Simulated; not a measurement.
# CuAu

```xyz
2
Lattice="2.8507 0.0000 0.0000 0.0000 2.8507 0.0000 0.0000 0.0000 3.5816" Properties=species:S:1:pos:R:3 pbc="T T T"
Cu    1.4254    1.4254    1.7908
Au    0.0000    0.0000    0.0000
```

Atom numbers follow the list: Cu1, Au2.

Structure from Materials Project entry mp-522 (possibly hypothetical), not relaxed further.

Spin–orbit coupling is left out, though it moves levels of the heavy atoms by tenths of an eV or more.

Methods: DFT, r2SCAN, all-electron LAPW, scalar-relativistic; DFT, r2SCAN, PAW with the program's default frozen-core files, scalar-relativistic.

For LAPW: a Γ-centred 12×12×9 k mesh, Fermi–Dirac smearing of 0.05 eV, basis error target 0.5 meV/atom, no spin polarisation. PAW takes a cutoff of 500 eV at this cell (files made with PBE, cores remade for this functional). The runs share mesh, smearing and spin set-up. Values come from LAPW unless marked.

```
Bader charges (from the PAW run)                                                                                       : Cu1 +0.36, Au2 -0.36 e
Stress xx, yy, zz (compression positive)                                                                               : 0.01, 0.01, -0.61 GPa
Density of states at the Fermi level (0.2 eV bin)                                                                      : 0.57 states/eV per cell
Löwdin charges (with 0.31 e of the cell spilling out of the atomic basis, so their sizes and signs hang on that basis) : Cu1 0.21, Au2 0.09 e
Volume per atom                                                                                                        : 14.55 Å³
```

Give the computed value. Pressure at this cell.

-0.20 GPa.

Predict this quantity. Band gap.

none: bands cross the Fermi level, a metal.

Timing: of two timed runs behind this (inputs of 2 atoms), the shorter took 35 s of wall time and the longer 90 s, on one thread (processor not recorded). Launch command: `dft run input.yaml --threads 1 --pin off --max-ram 2048MiB --backend cpu --events-out ev --progress --plain --runs-dir out`. The program was a development build.
